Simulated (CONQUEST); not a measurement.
# TiSe2: single point with PBE

The system is TiSe2.

```
Se Ti
1.0
     3.53600    0.00000    0.00000
     0.00000    6.00400    0.00000
     0.00000    0.00000    6.12453
Se Ti
4 2
Direct
  0.49774 0.74300 0.83954
  0.99774 0.74300 0.33954
  0.00498 0.25542 0.66712
  0.50498 0.25542 0.16712
  0.47976 0.00430 0.49857
  0.97976 0.00430 0.99857
```

The cell isn't the ideal one: atoms moved at random, drawn with an rms of 0.05 Å.

| Property | Result |
| --- | --- |
| Program | CONQUEST 1.3 |
| Task | single point |
| Functional | PBE |
| Potentials or basis | PseudoDojo NC PBE, DZ, grid cutoff 150 Ha |
| k mesh | 6 × 4 × 4 |
| Occupations | fermi-dirac, width 0.05 eV |
| Spin | no spin polarisation |
| Solver | diagonalisation |
| SCF tolerance | 1e-06 |

```
Pressure               : 1.6 GPa
Band gap on the k mesh : none (metal or under the smearing width)
Mulliken charges       : Se +0.00, -0.07; Ti +0.07 e
```

Stress tensor (GPa, compression positive):
```
 1.61 -0.64 -0.37
-0.64  2.39  0.92
-0.37  0.92  0.70
```

Wall time 54 s on 1 thread of Intel(R) Xeon(R) 6975P-C (Granite Rapids), on a shared host, peak memory 1.1 GiB.

Caveat: the atomic basis is small; Mulliken charges move with the basis; the real-space grid is too coarse here: the forces don't sum to zero and aren't listed, and the energy moves when atoms move against the grid; the basis of atomic orbitals isn't converged, which shifts pressures, moduli and gaps.
